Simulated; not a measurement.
Crystal: Ni3Ge.

```xyz
4
Lattice="3.5303 0.0000 0.0000 0.0000 3.5303 0.0000 0.0000 0.0000 3.5303" Properties=species:S:1:pos:R:3 pbc="T T T"
Ge    0.0000    0.0000    0.0000
Ni    1.7652    1.7652    0.0000
Ni    0.0000    1.7652    1.7652
Ni    1.7652    0.0000    1.7652
```

The cell comes from a database or a generator and needn't be the stable form of this composition.

Base run:

```yaml
Program: an electronic-structure code
Functional: LDA
Potentials_or_basis: all-electron LAPW, scalar-relativistic
Cutoff: 285 eV
Density_cutoff: 1141 eV
Basis_error_allowed: 0.002 eV/atom
k_mesh: 8 × 8 × 8
Occupations: fermi-dirac, width 0.05 eV
Spin: collinear spin, ferromagnetic start
Starting_moments: "[0.0, 1.0, 1.0, 1.0] μB"
```

Its results: pressure -7.8 GPa; net moment 0.00 μB per cell.

**Question.** After a change of settings the same cell gave: pressure -0.9 GPa; net moment 0.00 μB per cell. Which change was it?
A. functional from LDA to r2SCAN
B. functional from LDA to PBEsol; hubbard terms from none to Ni d U = 8 eV
C. functional from LDA to PBEsol

**Answer.** C.

PBEsol binds less tightly than LDA, so the same cell stands under more pressure.

Not every run made on this cell is shown here.

Time and hardware: 9 timed runs behind this (inputs of 4 atoms) took 19 s to 2.3 min of wall time each (median 71 s), on 4 threads of various Arm Neoverse and Intel Xeon processors. The hosts were shared with other jobs. The program was a development build.
